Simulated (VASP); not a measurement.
Crystal: NbRu.

```xyz
2
Lattice="3.0000 0.0000 0.0000 0.0000 3.0000 0.0000 0.0000 0.0000 3.3800" Properties=species:S:1:pos:R:3 pbc="T T T"
Ru    1.5000    1.5000    1.6900
Nb    0.0000    0.0000    0.0000
```

| Quantity | Value |
| --- | --- |
| Program | VASP 6.6.1 |
| Task | single point |
| Functional | PBE |
| Potentials or basis | VASP PAW PBE potentials, release 64 (Ru_pv, Nb_sv) |
| Cutoff | 520 eV |
| k mesh | 9 × 9 × 8 |
| Occupations | fermi-dirac, width 0.05 eV |
| Spin | no spin polarisation |

On this cell: pressure 12.7 GPa; largest force under 0.003 eV/Å; band gap on the k mesh none (metal or under the smearing width).

The same run follows on a disturbed copy (atoms moved at random, drawn with an rms of 0.05 Å):

```
CELL_PARAMETERS angstrom
3.00000 0.00000 0.00000
0.00000 3.00000 0.00000
0.00000 0.00000 3.38000
ATOMIC_POSITIONS crystal
Ru 0.49761 0.51163 0.51026
Nb 0.98821 0.99685 0.99057
```

Task: What changes?

Result: The energy (extrapolated to zero smearing) moves by +8.8 meV/atom; pressure 13.3 GPa; largest force 0.421 eV/Å; band gap on the k mesh none (metal or under the smearing width).

Forces in eV/Å, atoms in the order of the input:
```
Ru  -0.152 -0.236 -0.313
Nb   0.152  0.236  0.313
```

Stress tensor (GPa, compression positive):
```
14.16  0.05  0.04
 0.05 13.93  0.07
 0.04  0.07 11.78
```

Run times: of two timed runs behind this (PBE single point; inputs of 2 atoms), the shorter needed 24 s of wall time and the longer 1.8 min, on one MPI rank of Intel Xeon Platinum 8559C (Emerald Rapids). Launch command: `mpirun -np 1 vasp_std > vasp.out`. The hosts were shared with other jobs, which can slow a run.
